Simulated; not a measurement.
# Relaxation: TiHgO₃

The command:

```bash
dft run input.yaml --threads 2 --pin off --max-ram 3584MiB --backend cpu --events-out ev --progress --plain --runs-dir out
```

input.yaml:

```yaml
crystal:
  lattice:
    - [2.722124, 4.714857, 0.0]
    - [-2.722124, 4.714857, 0.0]
    - [-2.722124, 1.571615, 4.590445]
  atoms:
    - { symbol: O, position: [0.665, 0.085, 0.75] }
    - { symbol: O, position: [0.25, 0.915, 0.75] }
    - { symbol: O, position: [0.835, 0.5, 0.75] }
    - { symbol: O, position: [0.75, 0.085, 0.25] }
    - { symbol: O, position: [0.335, 0.915, 0.25] }
    - { symbol: O, position: [0.165, 0.5, 0.25] }
    - { symbol: Ti, position: [0.0, 0.0, 0.0] }
    - { symbol: Ti, position: [0.5, 0.0, 0.5] }
    - { symbol: Hg, position: [0.25, 0.5, 0.75] }
    - { symbol: Hg, position: [0.75, 0.5, 0.25] }
  symmetry: { tolerance: 0.0003 }
kpoints:
  mp_grid: { grid: [5, 5, 5], shift: [0, 0, 0] }
magnetization:
  spin_polarized: false
scf:
  occupations: { method: fermi_dirac }
  lower_state_search: "off"
hamiltonian:
  pseudopotentials: { kind: paw }
  xc: pbe
basis:
  ecutwfc: 420
  fft_grid_basis: typed
relax:
  max_steps: 80
  cell: { p_target: 0.0 }
  f_tol: 0.03
output:
  forces: true
  stress: true
  eigenvalues: true
  bader: true
  populations: true
  elf: true
  write_potential: true
  volumetric_format: npy
  dos:
    e_range: [-12, 8]
    de: 0.05
    projected: { site_lists: { Hg: [Hg], O: [O], Ti: [Ti] } }
checkpoint:
  read: saved_state
```

Origin of the cell: a database entry, scaled a little.

The smearing width isn't typed, so it takes its default of 0.1 eV.

The saved state is a converged single point of the same cell.

Steps («new basis» is an SCF on plane waves selected anew at the same cell):

```tsv
step	ΔF (meV/atom)	max force component (eV/Å)	P (GPa)	volume (Å³)	SCF iterations	step was
1	0.0	0.066	-0.61	117.83	6	accepted
2	-0.4	0.015	-0.20	117.68	6	accepted
3	-0.5	0.010	0.09	117.47	6	accepted
4	-0.5	0.003	0.02	117.50	6	accepted
5	-0.4	0.004	0.00	117.50	8	new basis
```

Step 1, with forces in eV/Å:

```xyz
10
Lattice="2.722 4.715 0.000 -2.722 4.715 0.000 -2.722 1.572 4.590" Properties=species:S:1:pos:R:3:forces:R:3 pbc="T T T" step=1
O    -0.463    4.715    3.443    0.066    0.000    0.000
O    -3.852    6.672    3.443   -0.033    0.058    0.000
O    -1.130    7.473    3.443   -0.033   -0.058    0.000
O     1.130    4.330    1.148    0.033   -0.058    0.000
O    -2.259    6.286    1.148   -0.066    0.000    0.000
O    -1.592    3.528    1.148    0.033    0.058    0.000
Ti    0.000    0.000    0.000    0.000    0.000    0.000
Ti    0.000    3.143    2.295    0.000    0.000    0.000
Hg   -2.722    4.715    3.443    0.000    0.000    0.000
Hg    0.000    6.286    1.148    0.000    0.000    0.000
```

Step 2, with forces in eV/Å:

```xyz
10
Lattice="2.713 4.699 0.000 -2.713 4.699 0.000 -2.713 1.566 4.615" Properties=species:S:1:pos:R:3:forces:R:3 pbc="T T T" step=2
O    -0.453    4.699    3.462    0.015    0.000    0.000
O    -3.843    6.656    3.462   -0.007    0.013    0.000
O    -1.130    7.441    3.462   -0.007   -0.013    0.000
O     1.130    4.308    1.154    0.007   -0.013    0.000
O    -2.260    6.265    1.154   -0.015    0.000    0.000
O    -1.583    3.523    1.154    0.007    0.013    0.000
Ti    0.000    0.000    0.000    0.000    0.000    0.000
Ti    0.000    3.133    2.308    0.000    0.000    0.000
Hg   -2.713    4.699    3.462    0.000    0.000    0.000
Hg    0.000    6.265    1.154    0.000    0.000    0.000
```

Step 5, with forces in eV/Å:

```xyz
10
Lattice="2.714 4.702 0.000 -2.714 4.702 0.000 -2.714 1.567 4.604" Properties=species:S:1:pos:R:3:forces:R:3 pbc="T T T" step=5
O    -0.452    4.702    3.453    0.004    0.000    0.000
O    -3.846    6.661    3.453   -0.002    0.003    0.000
O    -1.131    7.444    3.453   -0.002   -0.003    0.000
O     1.131    4.310    1.151    0.002   -0.003    0.000
O    -2.262    6.269    1.151   -0.004    0.000    0.000
O    -1.583    3.526    1.151    0.002    0.003    0.000
Ti    0.000    0.000    0.000    0.000    0.000    0.000
Ti    0.000    3.134    2.302    0.000    0.000    0.000
Hg   -2.714    4.702    3.453    0.000    0.000    0.000
Hg    0.000    6.269    1.151    0.000    0.000    0.000
```

| Quantity | Value |
| --- | --- |
| Free energy lowered by | 0.4 meV/atom |
| Volume change | -0.28 % |
| Final pressure | 0.00 GPa |
| Relaxation steps listed | 5 |

Caveats: no spin-orbit coupling, though heavy elements are present; the relaxation held the start's symmetry, so the end may be a saddle point.

It ran for 87 s on 2 threads of Intel(R) Xeon(R) Platinum 8259CL CPU @ 2.50GHz (Skylake/Cascade Lake) (shared host), peak memory 0.58 GiB, from a saved density.
